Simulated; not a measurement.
## Pressure against volume: GdAg

```
Gd Ag
1.0
     3.66000    0.00000    0.00000
     0.00000    3.66000    0.00000
     0.00000    0.00000    3.66000
Gd Ag
1 1
Direct
  0.50000 0.50000 0.50000
  0.00000 0.00000 0.00000
```

The cell is COD entry 1509358, as deposited and not checked against the literature; nothing was relaxed.

Semilocal functionals without a Hubbard term describe localised f shells poorly; where the shell is localised, the real material differs.

The magnetic state is the one reached from the start moments; no search over orders was made, so it needn't be the ground state.

No spin–orbit coupling, which matters for the heavy atoms here.

All numbers are computed: DFT, PBE, all-electron LAPW, scalar-relativistic; DFT, PBE, PAW with the program's default frozen-core files, scalar-relativistic.

For LAPW: a Γ-centred 11×11×11 k mesh, Fermi–Dirac smearing of 0.05 eV, basis error target 0.25 meV/atom, spin-polarised from start moments Gd1 7 μB. PAW takes a cutoff of 420 eV at this cell. The runs share mesh, smearing and spin set-up. Plane-wave (PAW) pressures include the program's estimate of the Pulay term.

The cell above is scaled evenly, with fractional coordinates and shape held.

```
V/V(cell)  V (Å³/atom)  P, LAPW (GPa)  P, PAW (GPa)  moment, LAPW (μB)  free energy over the lowest listed, PAW (meV/atom)
   0.9500       23.288           4.88          4.88               7.21                                                24.5
   0.9750       23.901              ?             ?                  ?                                                   ?
   1.0000       24.514           1.23          1.22               7.18                                                 1.8
   1.0250       25.127          -0.25         -0.26               7.17                                                 0.0
   1.0500       25.740          -1.54         -1.55               7.16                                                 3.5
```

Question: Fill in the row V/V(cell) = 0.9750.

Answer: P, LAPW (GPa) = 2.93, P, PAW (GPa) = 2.92, moment, LAPW (μB) = 7.20, free energy over the lowest listed, PAW (meV/atom) = 9.6.

Question: What do Birch–Murnaghan fits to the pressures give?

Answer: LAPW: V0 = 25.02 Å³/atom, B0 = 58 GPa, B0′ = 4.6; PAW: V0 = 25.01 Å³/atom, B0 = 58 GPa, B0′ = 4.6.

PAW's V0 lies -0.01 % from the all-electron value and its B0 0.1 %. Symmetry fixes shape and coordinates here, so this is the relaxed modulus.

Timing: 10 timed runs behind this (inputs of 2 atoms) took 7.9 to 51 s of wall time each (median 27 s), on one thread (processor not recorded). The program was a development build.
